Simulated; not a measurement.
# SrPb3: energies, forces and stress near the listed structure, part 2 of 2

A set of self-consistent runs on SrPb3 under swapped elements, distortions that keep the symmetry, other functionals, to map its energy surface near the listed cell.

DFT PBE, scalar-relativistic, plane waves, PAW. Earlier steps stand in the parts before.

### Step 9. A change within the space group

Against the listed cell: strain xx, yy, zz, yz, xz, xy = +3.0, +3.0, +3.0, +0.0, +0.0, +0.0 %.

Input file input.yaml:

```yaml
crystal:
  lattice:
    - [5.1531651952, 0.0, 0.0]
    - [0.0, 5.1531651952, 0.0]
    - [0.0, 0.0, 5.1531651952]
  atoms:
    - { symbol: Sr, position: [0.0, 0.0, 0.0] }
    - { symbol: Pb, position: [0.0, 0.5, 0.5] }
    - { symbol: Pb, position: [0.5, 0.0, 0.5] }
    - { symbol: Pb, position: [0.5, 0.5, 0.0] }
basis:
  ecutwfc: 420
kpoints:
  mp_grid: { grid: [8, 8, 8] }
hamiltonian:
  xc: pbe
scf:
  occupations: { method: gaussian, width: 0.1 }
output:
  forces: true
  stress: true
  eigenvalues: true
  write_density: true
  write_potential: true
  elf: true
  volumetric_format: npy
```

Run with:

```console
$ dft run input.yaml --threads 1 --pin off --max-ram 1331MiB --backend cpu --events-out ev --progress --plain --runs-dir out
```

The log of the run, cut to the lines that bear on the results:

```text
Warning: RAYON_NUM_THREADS=1 ignored (pool sized by the plan → 1); use --threads N
[...]
Pseudopotentials: kind: paw
Pseudopotential: Sr, paw, valence charge 10, recommended cutoff 420 eV (normal), Sr.paw
Pseudopotential: Pb, paw, valence charge 14, recommended cutoff 420 eV (normal), Pb.paw
Functional definition: PBE
[...]
Crystal: 4 atoms, lattice volume = 136.843 Å³
Basis set: ecut = 420 eV, 2721 PW (Γ), exchange–correlation on 72×72×72 points (8 copies of the dense FFT grid, shifted against one another)
Bands: 32, of which v1, the nominal top of the filled ones, is band 26 counted from 1 (25 counted from 0)
Symmetry: 48 space group operations
Space group: Pm-3m (ITA 221), of the structure as read, at distance tolerance 5.2e-5 Å
k-points: 35 of 512
[...]
SCF iter   1: F=—  HF=-39264.845456 eV  |F-HF|=—  |Δ(HF+E_count)|=         —  Δρ=9.52e-4  dr2=2.46e-3  ethr=1.77e-3  ⟨swp⟩=9.8  Hψ=6521  notcnv=0
[...]
SCF iter   6: F=-39264.846149 eV  HF=-39264.846149 eV  |F-HF|=1.56e-8  |Δ(HF+E_count)|=   2.01e-9  Δρ=2.69e-6  dr2=2.85e-8  ethr=1.92e-10  ⟨swp⟩=15.1  Hψ=9595  notcnv=0
[...]
SCF converged after 6 iterations
Free energy (F): -39264.846149 eV
[...]
E sigma→0 (E₀):  -39264.842682 eV
Entropy (-TS):   -0.006934 eV (-1.734 meV/atom)
Fermi energy:    9.164951 eV
[...]
--- Forces (eV/Å), atoms counted from 1 ---
  atom   1  Sr    -0.00000000     0.00000000    -0.00000000
  atom   2  Pb     0.00000000    -0.00000000    -0.00000000
  atom   3  Pb     0.00000000    -0.00000000    -0.00000000
  atom   4  Pb     0.00000000    -0.00000000     0.00000000
[...]
--- Stress (GPa, compression-positive) ---
       -1.809329       0.000000      -0.000000
        0.000000      -1.809329       0.000000
        0.000000       0.000000      -1.809329
  P = ⅓ Tr σ = -1.8093 GPa (-18.093 kbar)
--- Band table (eV; the first three rows and the last of 35) ---
[...]
```

Wall time 23 s (1 thread of Arm Neoverse N1, shared host); peak memory 0.4 GiB.

Density in a lattice plane of the grid's cell (edges 5.15 and 5.15 Å, at 0.000 of the third edge), which holds Sr and Pb.

Values in e/Å³, 12 rows by 12 columns:
```
 2.64  2.29  0.72  0.12  0.05  0.05  0.05  0.05  0.05  0.12  0.72  2.29
 1.11  0.72  0.22  0.08  0.07  0.08  0.09  0.08  0.07  0.08  0.22  0.72
 0.16  0.12  0.08  0.08  0.13  0.21  0.26  0.21  0.13  0.08  0.08  0.12
 0.05  0.05  0.07  0.13  0.33  0.83  1.27  0.83  0.33  0.13  0.07  0.05
 0.04  0.05  0.08  0.21  0.83  3.23  5.57  3.23  0.83  0.21  0.08  0.05
 0.04  0.05  0.09  0.26  1.27  5.57 10.38  5.57  1.27  0.26  0.09  0.05
 0.04  0.05  0.08  0.21  0.83  3.23  5.57  3.23  0.83  0.21  0.08  0.05
 0.05  0.05  0.07  0.13  0.33  0.83  1.27  0.83  0.33  0.13  0.07  0.05
 0.16  0.12  0.08  0.08  0.13  0.21  0.26  0.21  0.13  0.08  0.08  0.12
 1.11  0.72  0.22  0.08  0.07  0.08  0.09  0.08  0.07  0.08  0.22  0.72
 2.64  2.29  0.72  0.12  0.05  0.05  0.05  0.05  0.05  0.12  0.72  2.29
 1.06  2.64  1.11  0.16  0.05  0.04  0.04  0.04  0.05  0.16  1.11  2.64
```
Columns run along the first of these edges and rows up along the second, over one cell in 12 and 12 even steps from the bottom left corner. Atoms in the plane (fractional): Sr at (0.00, 0.00), Pb at (0.50, 0.50).

ELF in the same plane.

Ten even steps from ' ' (0.00) to '@' (0.85):
```
::==%%@@@@**::    ....::::::....    ::**@@@@%%==
%%@@@@@@%%==..  ....::::::::::....  ..==%%@@@@@@
@@@@@@%%==..  ....::----------::....  ..==%%@@@@
####++--..  ..::----==========----::..  ..--++##
::::..    ..::--==================--::..    ..::
        ..::--======================--::..      
    ....::--==========================--::....  
....::::--==========--::..::--==========--::::..
::::::----========--..      ..--========----::::
::::::----========::          ::========----::::
::::::----========--..      ..--========----::::
....::::--==========--::..::--==========--::::..
    ....::--==========================--::....  
        ..::--======================--::..      
::::..    ..::--==================--::..    ..::
####++--..  ..::----==========----::..  ..--++##
@@@@@@%%==..  ....::----------::....  ..==%%@@@@
%%@@@@@@%%==..  ....::::::::::....  ..==%%@@@@@@
::==%%@@@@**::    ....::::::....    ::**@@@@%%==
  ..##@@@@**::    ....::::::....    ::**@@@@##..
```
Columns run along the first of these edges and rows up along the second, over one cell in 24 and 20 even steps from the bottom left corner. Atoms in the plane (fractional): Sr at (0.00, 0.00), Pb at (0.50, 0.50).

Both are smooth fields of the valence electrons: close to the nuclei they are not physical.

### Step 10. Variant: pseudopotentials.kind nc, pseudopotentials.accuracy standard

Edit input.yaml of step 9 so:

```diff
@@ -16,2 +16,3 @@
   xc: pbe
+  pseudopotentials: { kind: nc, accuracy: standard }
 scf:
@@ -20,7 +21,3 @@
   forces: true
+  eigenvalues: true
   stress: true
-  eigenvalues: true
-  write_density: true
-  write_potential: true
-  elf: true
-  volumetric_format: npy
```

Run with:

```console
$ dft run input.yaml --threads 1 --pin off --max-ram 1331MiB --backend cpu --events-out ev --progress --plain --runs-dir out
```

The log of the run, cut to the lines that bear on the results:

```text
Warning: basis.ecutwfc = 420 eV is below the records' recommended 925.187132 eV, and the density's cutoff is lower with it unless basis.ecutrho_ratio is high enough to keep the records' density cutoff: compare with a run at a higher cutoff
Warning: RAYON_NUM_THREADS=1 ignored (pool sized by the plan → 1); use --threads N
[...]
Pseudopotentials: kind: nc
Pseudopotential: Sr, nc, valence charge 10, recommended cutoff 925.187132 eV (normal), Sr.nc.paw (PseudoDojo's, or run here from an input of PseudoDojo's; its table is named by hamiltonian.pseudopotentials.accuracy)
Pseudopotential: Pb, nc, valence charge 14, recommended cutoff 850 eV (normal), Pb.nc.paw (PseudoDojo's, or run here from an input of PseudoDojo's; its table is named by hamiltonian.pseudopotentials.accuracy)
Functional definition: PBE
[...]
Crystal: 4 atoms, lattice volume = 136.843 Å³
Basis set: ecut = 420 eV, 2721 PW (Γ), exchange–correlation on 72×72×72 points (8 copies of the dense FFT grid, shifted against one another)
[...]
Symmetry: 48 space group operations
Space group: Pm-3m (ITA 221), of the structure as read, at distance tolerance 5.2e-5 Å
k-points: 35 of 512
[...]
SCF iter   1: F=—  HF=-6625.896804 eV  |F-HF|=—  |Δ(HF+E_count)|=         —  Δρ=6.27e-2  dr2=8.67e0  ethr=3.10e-3  ⟨swp⟩=7.5  Hψ=5782  notcnv=0
[...]
SCF iter   8: F=-6622.896882 eV  HF=-6622.896882 eV  |F-HF|=7.08e-9  |Δ(HF+E_count)|=   2.34e-7  Δρ=5.88e-6  dr2=7.62e-8  ethr=1.92e-10  ⟨swp⟩=10.3  Hψ=6745  notcnv=0
[...]
SCF converged after 8 iterations
Free energy (F): -6622.896882 eV
[...]
E sigma→0 (E₀):  -6622.893428 eV
Entropy (-TS):   -0.006907 eV (-1.727 meV/atom)
Fermi energy:    9.525151 eV
[...]
--- Forces (eV/Å), atoms counted from 1 ---
  atom   1  Sr    -0.00000000    -0.00000000    -0.00000000
  atom   2  Pb     0.00000000    -0.00000000    -0.00000000
  atom   3  Pb    -0.00000000    -0.00000000    -0.00000000
  atom   4  Pb    -0.00000000     0.00000000    -0.00000000
[...]
--- Stress (GPa, compression-positive) ---
       -2.146469      -0.000000       0.000000
       -0.000000      -2.146469       0.000000
        0.000000       0.000000      -2.146469
  P = ⅓ Tr σ = -2.1465 GPa (-21.465 kbar)
--- Band table (eV; the first three rows and the last of 35) ---
[...]
```

Run time: 18 s. Hardware: 1 thread of Arm Neoverse N1, shared host; peak memory 0.35 GiB.

| run | ending | energy change | pressure (GPa) | gap (eV) | force (eV/Å) | cycles | time |
| --- | --- | --- | --- | --- | --- | --- | --- |
| step 9 | converged | - | -1.8 | 0.00 | 0.00 | 6 | 23 s |
| variant | converged | not comparable | -2.1 | 0.00 | 0.00 | 8 | 18 s |

Total energies don't compare across a change of potentials; the pressure goes from -1.8 to -2.1 GPa. The cutoff is far under what these potentials recommend, so these values carry a basis error that can be large.

### Step 11. All points side by side

What follows sums up all 2 parts.

```
step                                                case  energy (meV/atom)  pressure (GPa)  largest force (eV/Å)  gap on the mesh (eV)
                                listed cell, run earlier                  0             1.1                  0.00                  0.00
   2                 functional and cell changed: r2SCAN                n/a            -2.9                  0.00                  0.00
   5  substitution of an element, cell strained: Sr → Ca                n/a             0.9                  0.00                  0.00
   6                     a change within the space group               +9.9            -1.9                  0.00                  0.00
   9                     a change within the space group               +8.6            -1.8                  0.00                  0.00
```

Energies are counted from the listed cell, with the smearing taken to zero. Other atoms or functionals have another zero of energy (n/a). A gap of 0.00 means none on the mesh at this level.

In words: At the listed geometry the pressure is 1.1 GPa and the largest force 0.00 eV/Å: not this functional's equilibrium. No comparable point lies below the listed cell. The costliest is step 6, at 10 meV/atom. The distorted cells of the listed formula and level show no gap on the mesh. The runs treat Pb without spin-orbit coupling.
